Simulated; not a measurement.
RbCl: frozen-core PAW against all-electron methods

```
Rb Cl
1.0
     0.03274    3.29037    3.29037
     3.29037    0.03274    3.29037
     3.29037    3.29037    0.03274
Rb Cl
1 1
Cartesian
  0.0000 0.0000 0.0000
  3.3067 3.3067 3.3067
```

Atom numbers follow the list: Rb1, Cl2.

The cell is COD entry 8103714, as deposited and not checked against the literature; nothing was relaxed. It differs from other determinations. The listed cell was then made from it by scaling, straining or moving an atom.

All numbers are computed: DFT, PBEsol, PAW with the program's default frozen-core files, scalar-relativistic; DFT, PBEsol, all-electron PAW with datasets made for the crystal, scalar-relativistic; DFT, PBEsol, all-electron LAPW, scalar-relativistic.

For PAW: a Γ-centred 7×7×7 k mesh, Fermi–Dirac smearing of 0.02 eV, cutoff 420 eV, no spin polarisation; the PAW files were made with PBE, and the program remakes their frozen cores for this functional. The crystal-made all-electron datasets (AE datasets) take a cutoff of 220 eV at this cell. LAPW targets a basis error of 1 meV/atom. The runs share mesh, smearing and spin set-up. Plane-wave (PAW) pressures include the program's estimate of the Pulay term.

Stress and pressure are positive in compression.

The change that made this cell: equal xy, yz and zx engineering shear strains of +1 %.

Spin–orbit coupling is left out, which moves gradients at and beside heavy atoms by some per cent and at worst by a factor of two.

```
                             quantity    PAW  AE datasets   LAPW
                       pressure (GPa)  -0.04        -0.04  -0.04
                      stress yz (GPa)  -0.05        -0.05  -0.05
                      stress xz (GPa)  -0.05        -0.05  -0.05
                      stress xy (GPa)  -0.05        -0.05  -0.05
                        band gap (eV)  4.883        4.884  4.884
field gradient Vzz at Rb1 (10²¹ V/m²)  -0.28        -0.27      –
field gradient Vzz at Cl2 (10²¹ V/m²)   0.11         0.11      –
```

PAW's pressure differs from the LAPW value by about 0.01 GPa or less.

Cost: 3 timed runs behind this (inputs of 2 atoms) took 3.2 to 9.4 s of wall time each, on one thread of Arm Neoverse V2. Launch command: `dft run input.yaml --threads 1 --pin off --max-ram 3072MiB --backend cpu --events-out ev --progress --plain --runs-dir out`. The hosts were shared, so the times are rough. The program was a development build.
